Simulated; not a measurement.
# InAgS2: trial inputs

Aim: change settings of a sound input for InAgS2 at random, sound and unsound, see how each run ends, and step back from each failure until it runs.

Program: an electronic-structure code. Level of theory: DFT PBE, scalar-relativistic, plane waves, PAW for the reference; the trials change it, as their inputs show. These are calculated values, not measurements.

6 further runs of the same task are left out: 6 set aside as unsound or not needed.

## (1) Starting point

Symmetry: R-3m, No. 166, trigonal system. The conventional cell has a = 3.760 Å, b = 3.760 Å, c = 19.364 Å, α = 90.00°, β = 90.00°, γ = 120.00°. In (site symmetry -3m) is surrounded by 6 S at 2.54 Å. Around Ag (site symmetry -3m) lie 6 S at 2.89 Å. S (site symmetry 3m) has 3 In at 2.54 Å and 3 Ag at 2.89 Å as nearest neighbours.

Coordinates:

```cif
data_structure
_symmetry_space_group_name_H-M 'R-3m:H'
_symmetry_Int_Tables_number 166
_cell_length_a 3.7599
_cell_length_b 3.7599
_cell_length_c 19.3643
_cell_angle_alpha 90.000
_cell_angle_beta 90.000
_cell_angle_gamma 120.000
_cell_volume 237.07
loop_
_atom_site_label
_atom_site_type_symbol
_atom_site_symmetry_multiplicity
_atom_site_Wyckoff_symbol
_atom_site_fract_x
_atom_site_fract_y
_atom_site_fract_z
_atom_site_occupancy
In1 In 3 a 0.00000 0.00000 0.00000 1
Ag1 Ag 3 b 0.33333 0.66667 0.16667 1
S1 S 6 c 0.66667 0.33333 0.06833 1
```

The structure comes from the Crystallography Open Database; it is used as listed.

## (2) The reference input

The input, input.yaml:

```yaml
crystal:
  lattice:
    - [1.8799455725, 1.0853870823, 6.4547556852]
    - [-1.8799455725, 1.0853870823, 6.4547556852]
    - [0.0, -2.1707741647, 6.4547556852]
  atoms:
    - { symbol: In, position: [0.0, 0.0, 0.0] }
    - { symbol: Ag, position: [0.5, 0.5, 0.5] }
    - { symbol: S, position: [0.735, 0.735, 0.735] }
    - { symbol: S, position: [0.265, 0.265, 0.265] }
basis:
  ecutwfc: 420
kpoints:
  mp_grid: { grid: [6, 6, 6] }
hamiltonian:
  xc: pbe
scf:
  occupations: { method: gaussian, width: 0.1 }
output:
  forces: true
  stress: true
  eigenvalues: true
```

Its results, from an earlier run: -3748.3801 eV/atom at zero smearing, pressure 7.19 GPa, largest force 1.900 eV/Å, gap on the mesh 0.65 eV, in 6 SCF cycles and 5.3 s.

The inputs are trials, many of them unsound on purpose. Their numbers show the effect of the settings and aren't properties of the material. Energies are extrapolated to zero smearing. Many trials also carry a cap on SCF cycles, which stays when other changes are undone.

## (3) Trial 1

Edit input.yaml of step 2 so:

```diff
@@ -13,7 +13,11 @@
 kpoints:
-  mp_grid: { grid: [6, 6, 6] }
+  mp_grid: { grid: [1, 7, 1] }
 hamiltonian:
-  xc: pbe
+  xc: pw92
+  pseudopotentials: { kind: nc, frozen_core: stored }
 scf:
-  occupations: { method: gaussian, width: 0.1 }
+  occupations: { method: methfessel_paxton }
+  mixing: { beta: 0.048 }
+  initial_density: { chi_scale: 0, normalization: atom }
+  max_iter: 40
 output:
@@ -22 +26,3 @@
   eigenvalues: true
+magnetization:
+  spin_polarized: true
```

Run with:

```console
> dft run input.yaml --threads 1 --pin off --max-ram 1331MiB --backend cpu --events-out ev --progress --plain --runs-dir out
```

Standard output:

```text
Error: inconsistent input (hamiltonian.pseudopotentials.frozen_core, hamiltonian.pseudopotentials.kind): the key says how the frozen core of a PAW file is taken — remove the key, or set kind: paw or paw_fr
```

Run time: 0.01 s. Hardware: 1 thread, shared host; peak memory 0.05 GiB.

The program refuses the input.

## (4) Trial 1, with the potentials set back

Edit input.yaml of step 3 so:

```diff
@@ -16,3 +16,2 @@
   xc: pw92
-  pseudopotentials: { kind: nc, frozen_core: stored }
 scf:
```

Run with:

```console
> dft run input.yaml --threads 1 --pin off --max-ram 1331MiB --backend cpu --events-out ev --progress --plain --runs-dir out
```

Standard output, cut to the lines that bear on the results:

```text
Warning: crystal.symmetry: narrowed to the stabiliser of the k-point mesh — unitary ops 12 → 4; excluded 8 operations that carry a point of the 1×7×1 mesh (shift [0, 0, 0]) off the mesh (the run samples exactly the mesh kpoints.mp_grid names, as under crystal.symmetry.detect: false, and [...]
Warning: RAYON_NUM_THREADS=1 ignored (pool sized by the plan → 1); use --threads N
[...]
Pseudopotentials: kind: paw
Pseudopotential: In, paw, valence charge 13, recommended cutoff 420 eV (normal), In.paw
Pseudopotential: Ag, paw, valence charge 19, recommended cutoff 420 eV (normal), Ag.paw
Pseudopotential: S, paw, valence charge 6, recommended cutoff 420 eV (normal), S.paw
Functional definition: SPW92
[...]
Crystal: 4 atoms, lattice volume = 79.024 Å³
Basis set: ecut = 420 eV, 1539 PW (Γ), FFT grids on a1−a3, a2−a3, a3
Bands: 27, of which v1, the nominal top of the filled ones, is band 22 counted from 1 (21 counted from 0)
Symmetry: 4 space group operations
k-points: 4 of 7
[...]
Absolute magnetization: 0.0000 μB (∫|ρ↑−ρ↓|)
Spin contamination: 0.0000 ħ² per cell (⟨S²⟩ above its minimum at these occupations)
Per-site moments (μB) at R_I (Å): [(0.0, 1.0486902608788449), (0.0, 1.191122506363347), (0.0, 1.0486902608788449), (0.0, 1.0486902608788449)]
Free energy (F): -14652.409894 eV
[...]
E sigma→0 (E₀):  -14652.409894 eV
Entropy (-TS):   0.000000 eV (0.000 meV/atom)
Fermi energy:    9.726297 eV
Step filling:    the computed levels leave a gap of 0.7593 eV = 7.6 smearing widths at the electron count; against every level under it full and every level over it empty, smearing changes F+E_penalty+E_count by +4.16e-6 meV and its σ→0 estimate by -2.67e-5 meV
[...]
--- Forces (eV/Å), atoms counted from 1 ---
  atom   1  In     0.00000000     0.00000000     0.00000000
  atom   2  Ag     0.00000000     0.00000000     0.00000000
  atom   3  S      0.52120628    -0.30091859     1.80555100
  atom   4  S     -0.52120628     0.30091859    -1.80555100
[...]
--- Stress (GPa, compression-positive) ---
        4.830328       4.124913       2.202197
        4.124913       9.593367      -1.271439
        2.202197      -1.271439      -1.146770
  P = ⅓ Tr σ = 4.4256 GPa (44.256 kbar)
--- Band table (eV; the first three rows and the last of 8) ---
[... band rows left out ...]
[...]
```

Run time: 1.8 s. Hardware: 1 thread of an Arm CPU, shared host; peak memory 0.3 GiB.

The run converges in 11 SCF iterations on 4 irreducible k-points: pressure 4.43 GPa, largest force 1.903 eV/Å, gap between the k-points 0.76 eV, cell moment 0.00 μB. It warns that no starting moments were given; that the state wasn't tested for a lower one; that the mesh lowers the symmetry.

## (5) Trial 2

Edit input.yaml of step 2 so:

```diff
@@ -10,8 +10,8 @@
     - { symbol: S, position: [0.265, 0.265, 0.265] }
-basis:
-  ecutwfc: 420
+basis: {}
 kpoints:
-  mp_grid: { grid: [6, 6, 6] }
+  mp_grid: { grid: [6, 1, 7] }
 hamiltonian:
   xc: pbe
+  pseudopotentials: { kind: nc }
 scf:
```

Run with:

```console
> dft run input.yaml --threads 1 --pin off --max-ram 1331MiB --backend cpu --events-out ev --progress --plain --runs-dir out
```

Standard output, cut to the lines that bear on the results:

```text
Warning: crystal.symmetry: narrowed to the stabiliser of the k-point mesh — unitary ops 12 → 2; excluded 10 operations that carry a point of the 6×1×7 mesh (shift [0, 0, 0]) off the mesh (the run samples exactly the mesh kpoints.mp_grid names, as under crystal.symmetry.detect: false, and [...]
Warning: RAYON_NUM_THREADS=1 ignored (pool sized by the plan → 1); use --threads N
[...]
Pseudopotentials: kind: nc
Pseudopotential: In, nc, valence charge 13, recommended cutoff 952.398519 eV (normal), In.nc.paw
Pseudopotential: Ag, nc, valence charge 19, recommended cutoff 960 eV (normal), Ag.nc.paw
Pseudopotential: S, nc, valence charge 6, recommended cutoff 770 eV (normal), S.nc.paw (PseudoDojo's, or run here from an input of PseudoDojo's: the run reads no file of this project's for it)
Functional definition: PBE
[...]
Crystal: 4 atoms, lattice volume = 79.024 Å³
Basis set: ecut = 960 eV, 5367 PW (Γ), FFT grids on a1−a3, a2−a3, a3, exchange–correlation on 80×80×144 points (8 copies of the dense FFT grid, shifted against one another)
Bands: 27, of which v1, the nominal top of the filled ones, is band 22 counted from 1 (21 counted from 0)
Symmetry: 2 space group operations
k-points: 22 of 42
[...]
SCF iter   1: F=—  HF=-6622.688329 eV  |F-HF|=—  |Δ(HF+E_count)|=         —  Δρ=2.80e-2  dr2=6.60e-1  ethr=3.10e-3  ⟨swp⟩=7.0  Hψ=2933  notcnv=0
[...]
SCF iter   8: F=-6622.546767 eV  HF=-6622.546767 eV  |F-HF|=3.70e-9  |Δ(HF+E_count)|=   8.94e-7  Δρ=5.02e-6  dr2=1.30e-8  ethr=2.27e-10  ⟨swp⟩=15.3  Hψ=4232  notcnv=0
[...]
SCF converged after 8 iterations
Free energy (F): -6622.546767 eV
[...]
E sigma→0 (E₀):  -6622.546767 eV
Fermi energy:    10.266061 eV
[...]
--- Forces (eV/Å), atoms counted from 1 ---
  atom   1  In     0.00000000     0.00000000     0.00000000
  atom   2  Ag     0.00000000     0.00000000     0.00000000
  atom   3  S      0.11889863    -0.06501255     1.96701981
  atom   4  S     -0.11889863     0.06501255    -1.96701981
[...]
--- Stress (GPa, compression-positive) ---
        6.556312       1.242950       0.152499
        1.242950       7.946842      -0.073727
        0.152499      -0.073727       5.455115
  P = ⅓ Tr σ = 6.6528 GPa (66.528 kbar)
--- Band table (eV; the first three rows and the last of 22) ---
[... band rows left out ...]
[...]
```

Run time: 11 s. Hardware: 1 thread of an Arm CPU, shared host; peak memory 0.42 GiB.

The run converges in 8 SCF iterations on 22 irreducible k-points: pressure 6.65 GPa, largest force 1.972 eV/Å, gap between the k-points 0.82 eV. It warns that the mesh lowers the symmetry.

## (6) Trial 3

Edit input.yaml of step 2 so:

```diff
@@ -13,7 +13,13 @@
 kpoints:
-  mp_grid: { grid: [6, 6, 6] }
+  mp_grid: { kspacing: 0.99 }
+  band_path: { path: [[0, 0, 0], [0.5, 0, 0], [0.5, 0.5, 0.5]], npoints: 4 }
 hamiltonian:
-  xc: pbe
+  xc: lda
 scf:
   occupations: { method: gaussian, width: 0.1 }
+  mixing: { ndim: 12, preconditioner: kerker }
+  initial_density: { chi_scale: 0, normalization: atom }
+  algorithm: density_mixing
+  max_iter: 30
+  convergence: { dr2_threshold: "1e-4 eV" }
 output:
```

Run with:

```console
> dft run input.yaml --threads 1 --pin off --max-ram 1331MiB --backend cpu --events-out ev --progress --plain --runs-dir out
```

Standard output, cut to the lines that bear on the results:

```text
Warning: scf.convergence.dr2_threshold = 1e-4 eV is looser than this run's default, which is 1e-7 eV or tighter. The error in the forces grows as the threshold's square root, so leave the key out unless less accurate forces are enough
Warning: output.stress: scf.convergence.dr2_threshold = 1e-4 eV is looser than the 4e-10 eV advised for a printed stress (1e-10 eV for each atom of the cell: 4). What an SCF threshold leaves in a stress goes as its square root, and in the free energy as the threshold itself, and one [...]
Warning: RAYON_NUM_THREADS=1 ignored (pool sized by the plan → 1); use --threads N
[...]
Pseudopotentials: kind: paw
Pseudopotential: In, paw, valence charge 13, recommended cutoff 420 eV (normal), In.paw
Pseudopotential: Ag, paw, valence charge 19, recommended cutoff 420 eV (normal), Ag.paw
Pseudopotential: S, paw, valence charge 6, recommended cutoff 420 eV (normal), S.paw
Functional definition: SPW92
[...]
Crystal: 4 atoms, lattice volume = 79.024 Å³
Basis set: ecut = 420 eV, 1539 PW (Γ), FFT grids on a1−a3, a2−a3, a3
Bands: 27, of which v1, the nominal top of the filled ones, is band 22 counted from 1 (21 counted from 0)
Symmetry: 12 space group operations
Space group: R-3m (ITA 166), of the structure as read, at distance tolerance 4.3e-5 Å
k-points: 4 of 8
[...]
SCF iter   1: F=—  HF=-14654.970541 eV  |F-HF|=—  |Δ(HF+E_count)|=         —  Δρ=5.31e-2  dr2=4.33e0  ethr=3.10e-3  ⟨swp⟩=6.0  Hψ=429  notcnv=0
[...]
SCF iter   7: F=-14653.667763 eV  HF=-14653.667773 eV  |F-HF|=9.97e-6  |Δ(HF+E_count)|=   5.59e-5  Δρ=1.10e-4  dr2=1.76e-5  ethr=2.27e-7  ⟨swp⟩=6.5  Hψ=500  notcnv=0
[...]
NSCF: frozen V_eff on 9 k-points
SCF converged after 7 iterations
Free energy (F): -14653.667763 eV
[...]
E sigma→0 (E₀):  -14653.667732 eV
Entropy (-TS):   -0.000063 eV (-0.016 meV/atom)
Fermi energy:    9.701825 eV
[...]
--- Forces (eV/Å), atoms counted from 1 ---
  atom   1  In     0.00000000     0.00000000     0.00000000
  atom   2  Ag     0.00000000     0.00000000    -0.00000000
  atom   3  S      0.00000000    -0.00000000     1.11991563
  atom   4  S      0.00000000     0.00000000    -1.11991563
[...]
--- Stress (GPa, compression-positive) ---
        7.593779       0.000000      -0.000000
        0.000000       7.593779       0.000000
        0.000000       0.000000      -5.646572
  P = ⅓ Tr σ = 3.1803 GPa (31.803 kbar)
--- Band table (eV) ---
[... band rows left out ...]
[...]
```

It took 2 s on 1 thread of an Arm CPU, shared host; peak memory 0.28 GiB.

The run converges in 7 SCF iterations on 4 irreducible k-points: pressure 3.18 GPa, largest force 1.120 eV/Å, gap between the k-points 0.51 eV. It warns that the SCF threshold is loose for the forces; that the typed SCF threshold is loose for the stress.

## (7) Trial 4

Edit input.yaml of step 2 so:

```diff
@@ -18,2 +18,4 @@
   occupations: { method: gaussian, width: 0.1 }
+  max_iter: 3
+  convergence: { accept_max_iter: true }
 output:
@@ -22 +24,8 @@
   eigenvalues: true
+md:
+  timestep: 2.0
+  n_steps: 4
+  ensemble: npt
+  temperature: 600
+  initial_velocities: maxwell_boltzmann
+  seed: 83
```

Run with:

```console
> dft run input.yaml --threads 1 --pin off --max-ram 1331MiB --backend cpu --events-out ev --progress --plain --runs-dir out
```

Standard output:

```text
Error: YAML parse error: error: line 28 column 13: unknown variant `npt`, expected one of nve, nve_milne, nvt_langevin, nvt_nose_hoover, npt_langevin
  --> <input>:28:13
   |
26 |   timestep: 2.0
27 |   n_steps: 4
28 |   ensemble: npt
   |             ^ unknown variant `npt`, expected one of nve, nve_milne, nvt_langevin, nvt_nose_hoover, npt_langevin
29 |   temperature: 600
30 |   initial_velocities: maxwell_boltzmann
   |
```

It took 0.01 s on 1 thread, shared host; peak memory 0.05 GiB.

The program refuses the input.

## (8) Trial 4, with the task set back

Edit input.yaml of step 7 so:

```diff
@@ -24,8 +24 @@
   eigenvalues: true
-md:
-  timestep: 2.0
-  n_steps: 4
-  ensemble: npt
-  temperature: 600
-  initial_velocities: maxwell_boltzmann
-  seed: 83
```

Run with:

```console
> dft run input.yaml --threads 1 --pin off --max-ram 1331MiB --backend cpu --events-out ev --progress --plain --runs-dir out
```

Standard output:

```text
Warning: output.stress: scf.convergence.accept_max_iter lets an SCF close with its threshold on dr2 unmet. What such a close leaves in the stress no threshold then bounds, and a free energy that looks settled does not show it. To mend it, remove scf.convergence.accept_max_iter
settings of this run that can trade accuracy for cost: scf.convergence.accept_max_iter: true. Do not mix this run's numbers with those of runs without the same settings; the input reference describes each key
Warning: RAYON_NUM_THREADS=1 ignored (pool sized by the plan → 1); use --threads N
basis.fft_grid_basis auto: the FFT boxes are laid along the combinations [[1, 0, -1], [0, 1, -1], [0, 0, 1]] of the cell's own vectors, 3.760, 3.760 and 6.810 Å long. The dense box has 27×27×48 points. Along the cell's own vectors, as sized, it would have 48×48×48, 3.16 times as many. Of the 12 symmetry operations that the crystal satisfies within crystal.symmetry.tolerance (time reversal apart; of a slab, those that keep its plane) the dense box along the cell's own vectors carries 12, and the one as laid loses 8 of those. basis.fft_grid_basis: typed keeps the cell's own vectors: state it where this run's energies or levels are differenced outside the engine with another run's, or held beside a run that keeps those vectors.
Engine: dft, aarch64-unknown-linux-gnu
Pseudopotentials: kind: paw
Pseudopotential: In, paw, valence charge 13, recommended cutoff 420 eV (normal), In.paw
Pseudopotential: Ag, paw, valence charge 19, recommended cutoff 420 eV (normal), Ag.paw
Pseudopotential: S, paw, valence charge 6, recommended cutoff 420 eV (normal), S.paw
Functional definition: PBE
  parameter kappa = 0.804
  parameter beta = 0.06672455060314922
  exchange = pbe_x(kappa = kappa, mu = beta*pi^2/3)
  correlation = pbe_c(beta = beta)
Crystal: 4 atoms, lattice volume = 79.024 Å³
Basis set: ecut = 420 eV, 1539 PW (Γ), FFT grids on a1−a3, a2−a3, a3, exchange–correlation on 54×54×96 points (8 copies of the dense FFT grid, shifted against one another)
Bands: 27, of which v1, the nominal top of the filled ones, is band 22 counted from 1 (21 counted from 0)
Symmetry: 12 space group operations
Space group: R-3m (ITA 166), of the structure as read, at distance tolerance 4.3e-5 Å
k-points: 32 of 216
Non-local potential: In, projectors of the file, l = 0: 2, l = 1: 2, l = 2: 2, l = 3: 2
Non-local potential: Ag, projectors of the file, l = 0: 3, l = 1: 2, l = 2: 2, l = 3: 1
Non-local potential: S, projectors of the file, l = 0: 2, l = 1: 2, l = 2: 2
PAW form: soft (Blöchl's): semilocal exchange-correlation on the pseudo side does not see the compensation charge
PAW one-centre angular grid: In, 590 points (default); XC on 64 Gauss nodes
PAW one-centre angular grid: Ag, 590 points (default); XC on 64 Gauss nodes
PAW one-centre angular grid: S, 110 points (default); XC on 64 Gauss nodes
Initial density: superposition of atomic densities (neutral atoms: chi_scale 0, normalization atom), corrected by the library's trained network
Initial wavefunctions: pseudopotential atomic-orbital guess
Functional: x = pbe(κ = 0.804, μ = 0.2195149727645171), c = pbe(β = 0.06672455060314922)
SCF iter   1: F=—  HF=-14993.520641 eV  |F-HF|=—  |Δ(HF+E_count)|=         —  Δρ=1.32e-3  dr2=9.19e-4  ethr=1.77e-3  ⟨swp⟩=4.6  Hψ=8475  notcnv=0
preconditioner: auto → Resta (q_TF=auto, 2.475 Å⁻¹)  ε∞=5.5  [insulator: Δε(μ)=0.649 eV  Ē_g=11.857 eV  σ=0.100 eV  W_gap=1.00  n_scr=22 (ndim 8)  ℏωp=25.1 eV  f_vac=0.003  D(μ)=0.00/eV (n_scr^D=0)  ε∞_Penn≈5.5]
SCF iter   2: F=—  HF=-14993.520148 eV  |F-HF|=—  |Δ(HF+E_count)|=   4.93e-4  Δρ=6.93e-4  dr2=2.41e-4  ethr=2.09e-6  ⟨swp⟩=2.9  Hψ=4423  notcnv=0
SCF iter   3: F=-14993.520255 eV  HF=-14993.520258 eV  |F-HF|=2.37e-6  |Δ(HF+E_count)|=   1.10e-4  Δρ=2.04e-4  dr2=3.63e-5  ethr=5.47e-7  ⟨swp⟩=2.0  Hψ=3705  notcnv=0
stopped at the declared iteration budget: scf.max_iter = 3 spent with dr2 = 3.6e-5 eV against the standard gate 1.0e-7 eV (scf.convergence.accept_max_iter; the run is reported unconverged — every observable carries the unconverged density's error)
SCF 1 stopped at its iteration budget after 3 iterations (unconverged): F = -14993.520255 eV  dr2 = 3.63e-5
SCF stopped at the declared iteration budget after 3 iterations (unconverged)
Free energy (F): -14993.520255 eV
Harris-Foulkes:  -14993.520258 eV  (|F-HF|=2.37e-6)
Internal energy: -14993.520255 eV  (E = F + TS)
E sigma→0 (E₀):  -14993.520255 eV
Entropy (-TS):   -0.000000 eV (-0.000 meV/atom)
Fermi energy:    10.084520 eV
--- Per-component energies (eV) ---
  E_band       = -330.873213
  E_kinetic    = 989.458230
  E_local      = -4297.393445  (includes V_loc(G=0)·N_el)
  E_nonlocal   = 510.108005
  E_hartree    = 1854.859709
  E_xc         = -593.662087
  E_vxc        = -508.339160  (∫ρ·V_xc dr)
  E_paw        = -9263.902076  (= ΣΔE_a)
  E_vpaw       = -734.207248  (= ΣTr[D̂ρ^β])
  E_aug_tail   = 0.000342  (compensation charges beyond the density's cutoff)
  E_ewald      = -4192.988934
  E_smearing   = -0.000000  (= −TS)
  E_closure    = 0.000000  (closes the sum)
  Σ components = -14993.520255   (vs F -14993.520255, Δ=0.00e0)
--- Forces (eV/Å), atoms counted from 1 ---
  atom   1  In    -0.00000000    -0.00000000    -0.00000000
  atom   2  Ag     0.00000000    -0.00000000     0.00000000
  atom   3  S      0.00000000    -0.00000000     1.89999057
  atom   4  S      0.00000000     0.00000000    -1.89999057
  max |Σ_I F_I| component: 2.22e-16 eV/Å
--- Stress (GPa, compression-positive) ---
        7.058679       0.000000       0.000000
        0.000000       7.058679      -0.000000
        0.000000      -0.000000       7.447443
  P = ⅓ Tr σ = 7.1883 GPa (71.883 kbar)
--- Band table (eV; the first three rows and the last of 32) ---
  k-point 0: bands = ["-80.6631", "-44.2013", "-44.1728", "-44.1728", "-4.6048", "-4.4975", "-4.4975", "-4.2874", "-4.2874", "-3.9912", "-2.5000", "4.0882", "6.4195", "6.4195", "6.7380", "6.8796", "6.8796", "8.4013", "8.4013", "8.4940", "9.3152", "9.3152", "10.5477", "12.9159", "14.9918", "14.9918", "15.2507"]
  k-point 1: bands = ["-80.6630", "-44.2012", "-44.1738", "-44.1731", "-4.6917", "-4.4711", "-4.4631", "-4.3129", "-4.2802", "-3.8224", "-2.1588", "4.3000", "6.1122", "6.3750", "6.6321", "6.7695", "6.8496", "7.1661", "7.7603", "8.2283", "9.0206", "9.1289", "12.1377", "13.1485", "14.4363", "15.8279", "16.8759"]
  k-point 2: bands = ["-80.6630", "-44.2010", "-44.1757", "-44.1736", "-4.9823", "-4.4392", "-4.3711", "-4.2836", "-4.2425", "-3.2079", "-1.5969", "4.0110", "5.1966", "5.8463", "6.0737", "6.6769", "6.7901", "7.0330", "7.4057", "7.9464", "8.8106", "8.9713", "12.0107", "13.2662", "15.4014", "15.6302", "16.9041"]
  k-point 31: bands = ["-80.6631", "-44.2013", "-44.1728", "-44.1728", "-4.5832", "-4.4973", "-4.4973", "-4.2872", "-4.2872", "-3.8979", "-2.7186", "5.2739", "5.9530", "6.3844", "6.3844", "6.8793", "6.8793", "7.1543", "8.7798", "8.7798", "8.8970", "8.8970", "12.4471", "13.1117", "14.3655", "15.6413", "15.6413"]
settings of this run that can trade accuracy for cost: scf.convergence.accept_max_iter: true. Do not mix this run's numbers with those of runs without the same settings; the input reference describes each key
```

It took 8.1 s on 1 thread of an Arm CPU, shared host; peak memory 0.37 GiB.

The run stops unconverged after 3 SCF iterations (the limit was accepted, so it prints numbers of an unconverged density).

With the SCF limits set back no drawn change is left, and the reference run shows that this converges.

[end of part 1 of 2]
